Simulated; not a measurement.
# SnP: energy over the lattice constants a and c

How does the energy of SnP (I4mm, No. 107; 2 atoms in the cell) change over two coordinates at once? A grid of runs gives the map.

Computed with an electronic-structure code (DFT PBEsol, scalar-relativistic, plane waves, PAW, unless a step's input says otherwise).

3 further runs of the same task are left out: 3 set aside as unsound or not needed.

## (1) The system as given

Symmetry: I4mm, No. 107, tetragonal system. Conventional cell: a = 3.821 Å, b = 3.821 Å, c = 5.938 Å, α = 90.00°, β = 90.00°, γ = 90.00°. Sn (site symmetry 4mm) has 5 P at 2.61 to 2.73 Å as nearest neighbours. P (site symmetry 4mm) has 5 Sn at 2.61 to 2.73 Å as nearest neighbours.

Structure file:

```xyz
2
Lattice="-1.9105 1.9105 2.9688 1.9105 -1.9105 2.9688 1.9105 1.9105 -2.9688" Properties=species:S:1:pos:R:3 pbc="T T T"
Sn    0.0000    0.0000   -0.0346
P     0.0000    0.0000    2.5759
```

This cell was relaxed beforehand with the same method: volume 21.67 Å³/atom, gap on the mesh none (metal).

## (2) Reference cell

The input, input.yaml:

```yaml
crystal:
  lattice:
    - [-1.9104994344, 1.9104994344, 2.9688320412]
    - [1.9104994344, -1.9104994344, 2.9688320412]
    - [1.9104994344, 1.9104994344, -2.9688320412]
  atoms:
    - { symbol: Sn, position: [0.9941720231, 0.9941720231, 0.0] }
    - { symbol: P, position: [0.4338279769, 0.4338279769, 0.0] }
basis:
  ecutwfc: 420
kpoints:
  mp_grid: { grid: [16, 16, 16] }
hamiltonian:
  xc: pbesol
scf:
  occupations: { method: gaussian, width: 0.15 }
output:
  forces: true
  stress: true
  eigenvalues: true
  write_density: true
  write_potential: true
  elf: true
  volumetric_format: npy
```

Started as:

```console
$ dft run input.yaml --threads 1 --pin off --max-ram 2048MiB --backend cpu --events-out ev --progress --plain --runs-dir out
```

Output, cut to the lines that bear on the results:

```text
[...]
SCF converged after 7 iterations
Free energy (F): -6689.936341 eV
[...]
E sigma→0 (E₀):  -6689.933187 eV
Entropy (-TS):   -0.006309 eV (-3.154 meV/atom)
Fermi energy:    10.078273 eV
[...]
--- Forces (eV/Å), atoms counted from 1 ---
  atom   1  Sn    -0.00000000     0.00000000    -0.00041223
  atom   2  P      0.00000000     0.00000000     0.00040741
[...]
--- Stress (GPa, compression-positive) ---
        0.011988      -0.000000      -0.000000
       -0.000000       0.011988       0.000000
       -0.000000       0.000000      -0.014075
  P = ⅓ Tr σ = 0.0033 GPa (0.033 kbar)
--- Band table (eV; the first three rows and the last of 349) ---
  k-point 0: bands = ["-11.4324", "-11.4249", "-11.4182", "-11.4016", "-11.4016", "-3.1920", "8.2921", "8.5511", "8.5511", "9.1023", "14.2355", "14.9564", "14.9564", "15.2839"]
[...]
```

Wall time 26 s (1 thread of Arm Neoverse V2, shared host); peak memory 0.5 GiB.

Axes a, b and c in the maps are those of this run's conventional cell (a, b, c = 3.821, 3.821, 5.938 Å).

Density in a lattice plane of the grid's cell (edges 3.82 and 5.94 Å, at 0.000 of the third edge), which holds Sn and P.

Values in e/Å³, 12 rows by 8 columns:
```
 6.40  2.58  0.40  0.14  0.09  0.14  0.40  2.58
 0.66  0.41  0.17  0.08  0.06  0.08  0.17  0.41
 0.14  0.12  0.07  0.05  0.04  0.05  0.07  0.12
 0.17  0.14  0.08  0.05  0.04  0.05  0.08  0.14
 0.52  0.41  0.20  0.09  0.07  0.09  0.20  0.41
 0.39  0.66  0.41  0.16  0.10  0.16  0.41  0.66
 0.06  0.52  0.46  0.16  0.09  0.16  0.46  0.52
 0.70  0.64  0.30  0.11  0.06  0.11  0.30  0.64
 0.51  0.37  0.16  0.06  0.04  0.06  0.16  0.37
 0.59  0.39  0.16  0.06  0.04  0.06  0.16  0.39
 4.87  2.03  0.33  0.11  0.07  0.11  0.33  2.03
16.53  6.01  0.59  0.16  0.10  0.16  0.59  6.00
```
Columns run along the first of these edges and rows up along the second, over one cell in 8 and 12 even steps from the bottom left corner. Atoms in the plane (fractional): Sn at (0.00, 0.99), P at (0.00, 0.43).

ELF in the same plane.

Values, 12 rows by 8 columns:
```
0.06 0.20 0.31 0.22 0.10 0.22 0.31 0.20
0.35 0.34 0.31 0.14 0.06 0.13 0.31 0.34
0.27 0.23 0.12 0.05 0.03 0.05 0.12 0.23
0.46 0.37 0.17 0.06 0.03 0.06 0.17 0.37
0.83 0.80 0.59 0.19 0.07 0.19 0.59 0.80
0.14 0.66 0.77 0.33 0.11 0.33 0.77 0.66
0.01 0.32 0.75 0.34 0.10 0.34 0.75 0.32
0.68 0.76 0.65 0.23 0.06 0.23 0.65 0.77
0.84 0.75 0.44 0.11 0.03 0.11 0.44 0.75
0.33 0.33 0.27 0.09 0.03 0.09 0.27 0.33
0.09 0.23 0.28 0.17 0.07 0.17 0.28 0.23
0.00 0.07 0.31 0.22 0.11 0.22 0.31 0.07
```
Columns run along the first of these edges and rows up along the second, over one cell in 8 and 12 even steps from the bottom left corner. Atoms in the plane (fractional): Sn at (0.00, 0.99), P at (0.00, 0.43).

Both are smooth fields of the valence electrons: close to the nuclei they are not physical.

Maxima of ELF outside the ion cores: 0.89 on the P–Sn line, 0.9 Å from P; 0.86 in the shell around P, 0.8 Å from P.

## (3) Changing settings: symmetry.detect false, ecutwfc 29.4 Ry

Edit input.yaml of step 2 so:

```diff
@@ -8,4 +8,5 @@
     - { symbol: P, position: [0.4338279769, 0.4338279769, 0.0] }
+  symmetry: { detect: false }
 basis:
-  ecutwfc: 420
+  ecutwfc: "29.4 Ry"
 kpoints:
@@ -18,7 +19,3 @@
   forces: true
+  eigenvalues: true
   stress: true
-  eigenvalues: true
-  write_density: true
-  write_potential: true
-  elf: true
-  volumetric_format: npy
```

Started as:

```console
$ dft run input.yaml --threads 1 --pin off --max-ram 2048MiB --backend cpu --events-out ev --progress --plain --runs-dir out
```

Output, cut to the lines that bear on the results:

```text
Warning: basis.ecutwfc = 400.00737781602356 eV is below the records' recommended 420 eV, and the density's cutoff is lower with it unless basis.ecutrho_ratio is high enough to keep the records' density cutoff: compare with a run at a higher cutoff
Warning: RAYON_NUM_THREADS=1 ignored (pool sized by the plan → 1); use --threads N
[...]
Pseudopotentials: kind: paw
Pseudopotential: Sn, paw, valence charge 14, recommended cutoff 420 eV (normal), Sn.paw
Pseudopotential: P, paw, valence charge 5, recommended cutoff 420 eV (normal), P.paw
Functional definition: PBEsol
[...]
Crystal: 2 atoms, lattice volume = 43.345 Å³
Basis set: ecut = 400.00737781602356 eV, 797 PW (Γ), exchange–correlation on 54×54×54 points (8 copies of the dense FFT grid, shifted against one another)
Bands: 14, of which v1, the nominal top of the filled ones, is band 10 counted from 1 (9 counted from 0)
Symmetry: 1 space group operations
k-points: 2052 of 4096 (time reversal used)
[...]
SCF iter   1: F=—  HF=-6689.940869 eV  |F-HF|=—  |Δ(HF+E_count)|=         —  Δρ=4.40e-3  dr2=1.38e-2  ethr=1.77e-3  ⟨swp⟩=5.7  Hψ=173007  notcnv=0
[...]
SCF iter   7: F=-6689.935171 eV  HF=-6689.935171 eV  |F-HF|=6.49e-9  |Δ(HF+E_count)|=   5.57e-8  Δρ=4.45e-6  dr2=9.05e-9  ethr=5.26e-10  ⟨swp⟩=8.1  Hψ=153381  notcnv=0
[...]
SCF converged after 7 iterations
Free energy (F): -6689.935171 eV
[...]
E sigma→0 (E₀):  -6689.932017 eV
Entropy (-TS):   -0.006309 eV (-3.154 meV/atom)
Fermi energy:    10.078412 eV
[...]
--- Forces (eV/Å), atoms counted from 1 ---
  atom   1  Sn     0.00000006    -0.00000001    -0.00076629
  atom   2  P     -0.00000003     0.00000001     0.00076110
[...]
--- Stress (GPa, compression-positive) ---
        0.023917       0.000000       0.000000
        0.000000       0.023917       0.000000
        0.000000       0.000000      -0.003247
  P = ⅓ Tr σ = 0.0149 GPa (0.149 kbar)
--- Band table (eV; the first three rows and the last of 2052) ---
  k-point 0: bands = ["-11.4318", "-11.4242", "-11.4176", "-11.4010", "-11.4010", "-3.1920", "8.2923", "8.5514", "8.5514", "9.1026", "14.2358", "14.9566", "14.9566", "15.2842"]
[...]
```

Run time: 2.1 min. Hardware: 1 thread of Arm Neoverse V2, shared host; peak memory 1.5 GiB.

| run | ending | energy change | pressure (GPa) | gap (eV) | force (eV/Å) | cycles | time |
| --- | --- | --- | --- | --- | --- | --- | --- |
| step 2 | converged | 0 | 0.0 | 0.00 | 0.00 | 7 | 26 s |
| variant | converged | +0.6 meV/atom | 0.0 | 0.00 | 0.00 | 7 | 2.1 min |

Changing the use of symmetry and cutoff moves the energy by +0.6 meV/atom. The lower cutoff gives the higher energy: the smaller basis describes the state less well. The log warns that the cutoff is under what these potentials recommend, so the shift is basis error.

## (4) Setting up the map

The energy is mapped over the lattice constants a and c of the conventional cell.

- lattice constant a (and b): 5 values from 3.706 to 3.936 Å
- lattice constant c: 5 values from 5.641 to 6.234 Å

Nothing else is relaxed (fractional coordinates fixed). Energies count from the relaxed crystal. Points are written as (first, second).

Below, 8 of the grid's runs; all are launched alike.

## (5) Point (3.936 Å, 5.938 Å)

The input, input.yaml:

```yaml
crystal:
  lattice:
    - [-1.9678, 1.9678, 2.9688320412]
    - [1.9678, -1.9678, 2.9688320412]
    - [1.9678, 1.9678, -2.9688320412]
  atoms:
    - { symbol: Sn, position: [0.9941720231, 0.9941720231, 0.0] }
    - { symbol: P, position: [0.4338279769, 0.4338279769, 0.0] }
basis:
  ecutwfc: 420
kpoints:
  mp_grid: { grid: [16, 16, 16] }
hamiltonian:
  xc: pbesol
scf:
  occupations: { method: gaussian, width: 0.15 }
output:
  forces: true
  stress: true
  eigenvalues: true
```

Started as:

```console
$ dft run input.yaml --threads 1 --pin off --max-ram 2048MiB --backend cpu --events-out ev --progress --plain --runs-dir out
```

Output, cut to the lines that bear on the results:

```text
Warning: RAYON_NUM_THREADS=1 ignored (pool sized by the plan → 1); use --threads N
[...]
Pseudopotentials: kind: paw
Pseudopotential: Sn, paw, valence charge 14, recommended cutoff 420 eV (normal), Sn.paw
Pseudopotential: P, paw, valence charge 5, recommended cutoff 420 eV (normal), P.paw
Functional definition: PBEsol
[...]
Crystal: 2 atoms, lattice volume = 45.984 Å³
Basis set: ecut = 420 eV, 909 PW (Γ), exchange–correlation on 60×60×60 points (8 copies of the dense FFT grid, shifted against one another)
Bands: 14, of which v1, the nominal top of the filled ones, is band 10 counted from 1 (9 counted from 0)
Symmetry: 8 space group operations
Space group: I4mm (ITA 107), of the structure as read, at distance tolerance 3.6e-5 Å
k-points: 349 of 4096 (time reversal used)
[...]
SCF iter   1: F=—  HF=-6689.891266 eV  |F-HF|=—  |Δ(HF+E_count)|=         —  Δρ=4.47e-3  dr2=1.62e-2  ethr=1.77e-3  ⟨swp⟩=5.8  Hψ=29423  notcnv=0
[...]
SCF iter   7: F=-6689.884966 eV  HF=-6689.884966 eV  |F-HF|=1.73e-9  |Δ(HF+E_count)|=   6.84e-9  Δρ=3.06e-6  dr2=4.81e-9  ethr=5.26e-10  ⟨swp⟩=8.0  Hψ=26194  notcnv=0
[...]
SCF converged after 7 iterations
Free energy (F): -6689.884966 eV
[...]
E sigma→0 (E₀):  -6689.881301 eV
Entropy (-TS):   -0.007330 eV (-3.665 meV/atom)
Fermi energy:    9.120697 eV
[...]
--- Forces (eV/Å), atoms counted from 1 ---
  atom   1  Sn    -0.00000000     0.00000000    -0.09851406
  atom   2  P      0.00000000    -0.00000000     0.09851117
[...]
--- Stress (GPa, compression-positive) ---
       -5.803458       0.000000      -0.000000
        0.000000      -5.803458      -0.000000
       -0.000000      -0.000000      -0.940727
  P = ⅓ Tr σ = -4.1825 GPa (-41.825 kbar)
--- Band table (eV; the first three rows and the last of 349) ---
  k-point 0: bands = ["-12.2535", "-12.2519", "-12.2481", "-12.2322", "-12.2322", "-3.5694", "6.9619", "7.8786", "7.8786", "8.1417", "13.7252", "13.8377", "13.8377", "14.6257"]
[...]
```

Wall time 18 s (1 thread of Arm Neoverse V2, shared host); peak memory 0.52 GiB.

That is 25.7 meV/atom from the zero.

## (6) Grid point (3.936 Å, 5.641 Å)

Edit input.yaml of step 5 so:

```diff
@@ -2,5 +2,5 @@
   lattice:
-    - [-1.9678, 1.9678, 2.9688320412]
-    - [1.9678, -1.9678, 2.9688320412]
-    - [1.9678, 1.9678, -2.9688320412]
+    - [-1.9678, 1.9678, 2.8204]
+    - [1.9678, -1.9678, 2.8204]
+    - [1.9678, 1.9678, -2.8204]
   atoms:
```

Started as:

```console
$ dft run input.yaml --threads 1 --pin off --max-ram 2048MiB --backend cpu --events-out ev --progress --plain --runs-dir out
```

Output, cut to the lines that bear on the results:

```text
[...]
SCF converged after 7 iterations
Free energy (F): -6689.833454 eV
[...]
E sigma→0 (E₀):  -6689.828215 eV
Entropy (-TS):   -0.010477 eV (-5.239 meV/atom)
Fermi energy:    9.891325 eV
[...]
--- Forces (eV/Å), atoms counted from 1 ---
  atom   1  Sn    -0.00000000     0.00000000    -0.96754777
  atom   2  P      0.00000000     0.00000000     0.96753881
[...]
--- Stress (GPa, compression-positive) ---
       -4.698408       0.000000      -0.000000
        0.000000      -4.698408       0.000000
       -0.000000      -0.000000       8.670996
  P = ⅓ Tr σ = -0.2419 GPa (-2.419 kbar)
--- Band table (eV; the first three rows and the last of 349) ---
  k-point 0: bands = ["-11.5716", "-11.5516", "-11.5491", "-11.5386", "-11.5386", "-3.2405", "8.0379", "8.4706", "8.7297", "8.7297", "14.3559", "14.3559", "15.5697", "15.6619"]
[...]
```

It took 17 s on 1 thread of Arm Neoverse V2, shared host; peak memory 0.51 GiB.

Energy on the map's scale: 51.4 meV/atom.

## (7) Grid point (3.936 Å, 6.234 Å)

Edit input.yaml of step 6 so:

```diff
@@ -2,5 +2,5 @@
   lattice:
-    - [-1.9678, 1.9678, 2.8204]
-    - [1.9678, -1.9678, 2.8204]
-    - [1.9678, 1.9678, -2.8204]
+    - [-1.9678, 1.9678, 3.11725]
+    - [1.9678, -1.9678, 3.11725]
+    - [1.9678, 1.9678, -3.11725]
   atoms:
```

Started as:

```console
$ dft run input.yaml --threads 1 --pin off --max-ram 2048MiB --backend cpu --events-out ev --progress --plain --runs-dir out
```

Output, cut to the lines that bear on the results:

```text
[...]
SCF converged after 7 iterations
Free energy (F): -6689.824462 eV
[...]
E sigma→0 (E₀):  -6689.821083 eV
Entropy (-TS):   -0.006758 eV (-3.379 meV/atom)
Fermi energy:    8.473381 eV
[...]
--- Forces (eV/Å), atoms counted from 1 ---
  atom   1  Sn    -0.00000000     0.00000000     0.34183660
  atom   2  P      0.00000000    -0.00000000    -0.34183447
[...]
--- Stress (GPa, compression-positive) ---
       -6.213397      -0.000000      -0.000000
       -0.000000      -6.213397       0.000000
       -0.000000       0.000000      -6.916299
  P = ⅓ Tr σ = -6.4477 GPa (-64.477 kbar)
--- Band table (eV; the first three rows and the last of 349) ---
  k-point 0: bands = ["-12.9073", "-12.9019", "-12.8938", "-12.8866", "-12.8866", "-3.8958", "6.0174", "7.1209", "7.1209", "7.7861", "12.1051", "13.3731", "13.3731", "13.7896"]
[...]
```

Wall time 18 s (1 thread of Arm Neoverse V2, shared host); peak memory 0.54 GiB.

That is 55.9 meV/atom from the zero.

## (8) Point (3.821 Å, 5.641 Å)

Edit input.yaml of step 7 so:

```diff
@@ -2,5 +2,5 @@
   lattice:
-    - [-1.9678, 1.9678, 3.11725]
-    - [1.9678, -1.9678, 3.11725]
-    - [1.9678, 1.9678, -3.11725]
+    - [-1.9104994344, 1.9104994344, 2.8204]
+    - [1.9104994344, -1.9104994344, 2.8204]
+    - [1.9104994344, 1.9104994344, -2.8204]
   atoms:
```

Started as:

```console
$ dft run input.yaml --threads 1 --pin off --max-ram 2048MiB --backend cpu --events-out ev --progress --plain --runs-dir out
```

Output, cut to the lines that bear on the results:

```text
Warning: RAYON_NUM_THREADS=1 ignored (pool sized by the plan → 1); use --threads N
[...]
Pseudopotentials: kind: paw
Pseudopotential: Sn, paw, valence charge 14, recommended cutoff 420 eV (normal), Sn.paw
Pseudopotential: P, paw, valence charge 5, recommended cutoff 420 eV (normal), P.paw
Functional definition: PBEsol
[...]
Crystal: 2 atoms, lattice volume = 41.178 Å³
Basis set: ecut = 420 eV, 805 PW (Γ), exchange–correlation on 54×54×54 points (8 copies of the dense FFT grid, shifted against one another)
Bands: 14, of which v1, the nominal top of the filled ones, is band 10 counted from 1 (9 counted from 0)
Symmetry: 8 space group operations
Space group: I4mm (ITA 107), of the structure as read, at distance tolerance 3.5e-5 Å
k-points: 349 of 4096 (time reversal used)
[...]
SCF iter   1: F=—  HF=-6689.870850 eV  |F-HF|=—  |Δ(HF+E_count)|=         —  Δρ=4.29e-3  dr2=1.16e-2  ethr=1.77e-3  ⟨swp⟩=5.8  Hψ=29853  notcnv=0
[...]
SCF iter   7: F=-6689.865837 eV  HF=-6689.865837 eV  |F-HF|=1.17e-8  |Δ(HF+E_count)|=   4.70e-8  Δρ=5.96e-6  dr2=1.36e-8  ethr=5.26e-10  ⟨swp⟩=7.8  Hψ=25459  notcnv=0
[...]
SCF converged after 7 iterations
Free energy (F): -6689.865837 eV
[...]
E sigma→0 (E₀):  -6689.862042 eV
Entropy (-TS):   -0.007591 eV (-3.795 meV/atom)
Fermi energy:    10.833221 eV
[...]
--- Forces (eV/Å), atoms counted from 1 ---
  atom   1  Sn    -0.00000000     0.00000000    -0.78297207
  atom   2  P      0.00000000    -0.00000000     0.78296334
[...]
--- Stress (GPa, compression-positive) ---
        1.052661      -0.000000      -0.000000
       -0.000000       1.052661       0.000000
       -0.000000       0.000000      11.341607
  P = ⅓ Tr σ = 4.4823 GPa (44.823 kbar)
--- Band table (eV; the first three rows and the last of 349) ---
  k-point 0: bands = ["-10.7068", "-10.6863", "-10.6858", "-10.6695", "-10.6695", "-2.8283", "9.4143", "9.4363", "9.4363", "9.5134", "15.5059", "15.5059", "16.1813", "16.2494"]
[...]
```

Run time: 17 s. Hardware: 1 thread of Arm Neoverse V2, shared host; peak memory 0.5 GiB.

That is 35.3 meV/atom from the zero.

## (9) The run at (3.936 Å, 6.086 Å)

Edit input.yaml of step 8 so:

```diff
@@ -2,5 +2,5 @@
   lattice:
-    - [-1.9104994344, 1.9104994344, 2.8204]
-    - [1.9104994344, -1.9104994344, 2.8204]
-    - [1.9104994344, 1.9104994344, -2.8204]
+    - [-1.9678, 1.9678, 3.04305]
+    - [1.9678, -1.9678, 3.04305]
+    - [1.9678, 1.9678, -3.04305]
   atoms:
@@ -20 +20,5 @@
   eigenvalues: true
+  write_density: true
+  write_potential: true
+  elf: true
+  volumetric_format: npy
```

Started as:

```console
$ dft run input.yaml --threads 1 --pin off --max-ram 2048MiB --backend cpu --events-out ev --progress --plain --runs-dir out
```

Output, cut to the lines that bear on the results:

```text
Warning: RAYON_NUM_THREADS=1 ignored (pool sized by the plan → 1); use --threads N
[...]
Pseudopotentials: kind: paw
Pseudopotential: Sn, paw, valence charge 14, recommended cutoff 420 eV (normal), Sn.paw
Pseudopotential: P, paw, valence charge 5, recommended cutoff 420 eV (normal), P.paw
Functional definition: PBEsol
[...]
Crystal: 2 atoms, lattice volume = 47.134 Å³
Basis set: ecut = 420 eV, 927 PW (Γ), exchange–correlation on 60×60×60 points (8 copies of the dense FFT grid, shifted against one another)
Bands: 14, of which v1, the nominal top of the filled ones, is band 10 counted from 1 (9 counted from 0)
Symmetry: 8 space group operations
Space group: I4mm (ITA 107), of the structure as read, at distance tolerance 3.6e-5 Å
k-points: 349 of 4096 (time reversal used)
[...]
SCF iter   1: F=—  HF=-6689.871902 eV  |F-HF|=—  |Δ(HF+E_count)|=         —  Δρ=4.45e-3  dr2=1.70e-2  ethr=1.77e-3  ⟨swp⟩=5.9  Hψ=29400  notcnv=0
[...]
SCF iter   7: F=-6689.865374 eV  HF=-6689.865374 eV  |F-HF|=5.98e-10  |Δ(HF+E_count)|=   3.23e-9  Δρ=2.78e-6  dr2=4.06e-9  ethr=5.26e-10  ⟨swp⟩=12.7  Hψ=38313  notcnv=0
[...]
SCF converged after 7 iterations
Free energy (F): -6689.865374 eV
[...]
E sigma→0 (E₀):  -6689.861914 eV
Entropy (-TS):   -0.006919 eV (-3.459 meV/atom)
Fermi energy:    8.786697 eV
[...]
--- Forces (eV/Å), atoms counted from 1 ---
  atom   1  Sn    -0.00000000    -0.00000000     0.15902266
  atom   2  P      0.00000000    -0.00000000    -0.15902192
[...]
--- Stress (GPa, compression-positive) ---
       -6.046178       0.000000      -0.000000
        0.000000      -6.046178      -0.000000
       -0.000000      -0.000000      -4.361276
  P = ⅓ Tr σ = -5.4845 GPa (-54.845 kbar)
--- Band table (eV; the first three rows and the last of 349) ---
  k-point 0: bands = ["-12.5845", "-12.5829", "-12.5768", "-12.5644", "-12.5644", "-3.7331", "6.4746", "7.4887", "7.4887", "7.9674", "12.8775", "13.5993", "13.5993", "14.1955"]
[...]
```

Run time: 26 s. Hardware: 1 thread of Arm Neoverse V2, shared host; peak memory 0.52 GiB.

Axes a, b and c in the maps are those of this run's conventional cell (a, b, c = 3.936, 3.936, 6.086 Å).

Density in a lattice plane of the grid's cell (edges 3.94 and 6.09 Å, at 0.000 of the third edge), which holds Sn and P.

Ten even steps from ' ' (0.03 e/Å³) to '@' (16.50 e/Å³):
```
**++::                      ::++
::..                          ..
                                
                                
                                
                                
                                
                                
                                
                                
                                
                                
                                
                                
                                
                                
                                
....                          ..
++==::                      ::==
@@##--..                  ..--##
```
Columns run along the first of these edges and rows up along the second, over one cell in 16 and 20 even steps from the bottom left corner. Atoms in the plane (fractional): Sn at (0.00, 0.99), P at (0.00, 0.43).

ELF in the same plane.

Ten even steps from ' ' (0.00) to '@' (0.89):
```
    ..------::......::------..  
....--------::..  ..::--------..
----------::..      ..::--------
--------::..          ..::------
::::::....              ....::::
::::::....              ....::::
****++==::..          ..::==++**
@@@@%%##++--..      ..--++##%%@@
%%%%@@@@##++::..  ..::++##@@@@%%
..--##@@%%**--......--**%%@@##--
    ==%%%%**--......--**%%%%==  
    ==%%%%**--..  ..--**%%%%==  
++**##%%##++::..  ..::++##%%##**
@@@@@@%%**--..      ..--**%%@@@@
@@%%%%**==::..      ..::==**%%%%
++++++==--..          ..--==++++
--------::::..      ..::::------
..::------::..      ..::::----::
    ..----::::..  ..::::----..  
      ::----::......::----::    
```
Columns run along the first of these edges and rows up along the second, over one cell in 16 and 20 even steps from the bottom left corner. Atoms in the plane (fractional): Sn at (0.00, 0.99), P at (0.00, 0.43).

Both are smooth fields of the valence electrons: close to the nuclei they are not physical.

Maxima of ELF outside the ion cores: 0.89 in the shell around P, 0.8 Å from P.

That is 35.5 meV/atom from the zero.

[end of part 1 of 2]
